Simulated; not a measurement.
Runs of the program on P. The structure is trigonal, space group R-3m (No. 166). The conventional cell has a = 3.451 Å, b = 3.451 Å, c = 9.389 Å, α = 90.00°, β = 90.00°, γ = 120.00°. Around P (site symmetry 3m) lie 3 P at 2.29 Å. This isn't the form of P at room conditions, which is orthorhombic.

```tsv
task	level	potentials or basis	spin	cell	cutoff (eV)	smearing	basis error allowed	gap on the mesh (eV)	pressure (GPa)	largest force (eV/Å)
single point	r2SCAN	all-electron LAPW, scalar-relativistic	collinear, ferromagnetic start	as given	219	tetrahedron	0.001 eV/atom	none	(b)	0.01
single point	PBE	all-electron LAPW, scalar-relativistic	off	as given	219	gaussian 0.02 eV	0.001 eV/atom	none	1.9	0.22
single point	PBE	all-electron LAPW, scalar-relativistic	off	as given	219	gaussian 0.1 eV	0.001 eV/atom	none	1.8	0.23
single point	PBEsol	all-electron LAPW, scalar-relativistic	off	as given	220	gaussian 0.1 eV	0.001 eV/atom	none	-1.8	0.26
electric field gradients	LDA	all-electron PAW datasets made for the crystal	off	atoms moved at random, drawn with an rms of 0.1 Å	240	gaussian 0.05 eV	-	none	(a)	0.41
```

Alike in all rows: k mesh 9 × 9 × 9.

Task: Estimate the missing entries.

Result: (a) -3.8; (b) 1.0.

Caveats: with tetrahedron occupations forces and stress needn't match the slope of the energy (some runs); the starting moments weren't kept (some runs).

A gap of «none» marks a metal or a gap under the smearing width.

The runs don't all hold the same shells in valence.

Timing: 5 timed runs behind this (inputs of 2 atoms) took 7.3 to 28 s of wall time each (median 9.7 s), on one thread of Intel Xeon at 2.7 GHz. Of these: PBEsol single point, 8.1 s; PBE single point (2 runs), 7.3 to 9.7 s each; r2SCAN single point, 28 s. Each time covers all that its run computed. The hosts were shared, so the times are rough. The program was a development build.
